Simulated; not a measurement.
# ¹³⁹La NMR of the central transition in La₃AgSnS₇

Cell: a computed structure from the Materials Project (it need not be an observed phase), taken as it stands.

```cif
data_La3AgSnS7
_symmetry_space_group_name_H-M 'P6_3'
_symmetry_Int_Tables_number 173
_cell_length_a 10.4768
_cell_length_b 10.4768
_cell_length_c 6.0714
_cell_angle_alpha 90.000
_cell_angle_beta 90.000
_cell_angle_gamma 120.000
loop_
_atom_site_label
_atom_site_type_symbol
_atom_site_symmetry_multiplicity
_atom_site_Wyckoff_symbol
_atom_site_fract_x
_atom_site_fract_y
_atom_site_fract_z
La La 6 c 0.3588 0.2269 0.5819
Ag Ag 2 a 0.0000 0.0000 0.5025
Sn Sn 2 b 0.6667 0.3333 0.1575
S11 S 6 c 0.1664 0.8987 0.5552
S17 S 6 c 0.0937 0.5778 0.8278
S23 S 2 b 0.6667 0.3333 0.7657
```

One atom of each set is listed.

Computed with an electronic-structure code: DFT, PBE, plane waves and PAW, scalar-relativistic, 420 eV cutoff, Γ-centred 3×3×5 k-points, Fermi–Dirac smearing 0.02 eV.

¹³⁹La has I = 7/2 and Q = 206.0 mb (Pyykkö 2018); at 9.4 T its Larmor frequency is ν₀ = 57.0 MHz (from the bare nuclear moment; shielding lowers the observed one by a per cent or two). Only the quadrupole interaction is simulated: positions count from each site's isotropic chemical shift, and shift anisotropy, dipolar and J coupling are left out.

Question: Give C_Q, η, the quadrupolar product P_Q = |C_Q|(1 + η²/3)^½, the second-order isotropic shift and the breadth of the pattern (static powder) for each La site.

Answer: 

| site | first shell | C_Q (MHz) | η | P_Q (MHz) | δ_QIS (ppm) | breadth (kHz) |
| --- | --- | --- | --- | --- | --- | --- |
| La | 8 S at 2.94–3.31 Å | 32.5 | 0.99 | 37.4 | -1102 | 471 |

δ_QIS = −(ν_Q²/30ν₀²)[I(I+1) − 3/4](1 + η²/3) × 10⁶ ppm with ν_Q = 3|C_Q|/[2I(2I−1)]; it falls as 1/B₀² in ppm, and the breadth as 1/B₀ in kHz.

Without spin–orbit coupling (the program notes it for La) the gradients can shift by some per cent, and by up to a factor of two, as the program warns.

Time and hardware: the run behind this (24 atoms in its input) took 2.7 min on one thread of Arm Neoverse V1. Command: `dft run input.yaml --threads 1 --pin off --max-ram 2560MiB --backend cpu --events-out ev --progress --plain --runs-dir out`. The host was shared, and the program was a development build.
